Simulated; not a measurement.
Computed with an electronic-structure code, DFT PBE, scalar-relativistic, plane waves, PAW. All cells share a 420 eV cutoff and Γ-centred k meshes spaced at most about 0.3 Å⁻¹ (about 0.25 or finer for metals, 2π included). Spin is collinear in cells that carry moments; the others ran without spin or lost their moments.

Each guess is relaxed in cell and atoms at zero pressure, on a coarse mesh first where it starts far from rest and then on a converged one. The steps can't lower the symmetry of the start, but it can rise. Energies are static (0 K, no zero-point motion).

Two unrelaxed guesses for Zr3Ge:

A.

```yaml
crystal:
  lattice:
    - [2.52952, 1.46042, 3.71931]
    - [-2.52952, 1.46042, 3.71931]
    - [0.00000, -2.92083, 3.71931]
  atoms:
    - { symbol: Zr, position: [0.50000, 0.50000, 0.00000] }
    - { symbol: Zr, position: [0.00000, 0.50000, 0.50000] }
    - { symbol: Zr, position: [0.50000, 0.00000, 0.50000] }
    - { symbol: Ge, position: [0.00000, 0.00000, 0.00000] }
```

B.

```yaml
crystal:
  lattice:
    - [0.00000, 3.38006, 3.38006]
    - [3.38006, 0.00000, 3.38006]
    - [3.38006, 3.38006, 0.00000]
  atoms:
    - { symbol: Zr, position: [0.25000, 0.25000, 0.25000] }
    - { symbol: Zr, position: [0.75000, 0.75000, 0.75000] }
    - { symbol: Zr, position: [0.50000, 0.50000, 0.50000] }
    - { symbol: Ge, position: [0.00000, 0.00000, 0.00000] }
```

**Question.** Where do they end, and which end is lower?

**Answer.** A ends lower, by 194 meV/atom. A: R-3m at 20.6 Å³/atom → Pm-3m (Cu3Au (L1_2) type) at 20.5 Å³/atom; B: Fm-3m at 19.3 Å³/atom → Fm-3m (BiF3 (D0_3) type) at 20.4 Å³/atom. Counting Zr atoms around Ge (those within 1.25 times the shortest such distance or 1.15 times the sum of covalent radii; a plus sign parts nearer from farther groups), the end of A has Ge 12 and the end of B has Ge 8+6. End of A. Conventional cell: a = 4.342 Å. Zr is surrounded by 4 Ge at 3.07 Å and 8 Zr at 3.07 Å; Ge has 12 Zr at 3.07 Å. End of B. Conventional cell: a = 6.888 Å. Zr on a site of symmetry -43m is surrounded by 4 Zr at 2.98 Å, 4 Ge at 2.98 Å and 6 Zr at 3.44 Å; Zr on a site of symmetry m-3m has 8 Zr at 2.98 Å and 6 Ge at 3.44 Å; Ge has 8 Zr at 2.98 Å and 6 Zr at 3.44 Å.

Cells without such a test can be saddle points. Shaken at random and relaxed again, the end of A came back. Neither end is the lowest form computed: that has space group P4_2/n (No. 86), is reached from a Materials Project cell and lies 183 meV/atom below the better end. The magnetic state reached may not be the lowest. Some candidate types were left out of the draw beforehand, so a known form may be missing.
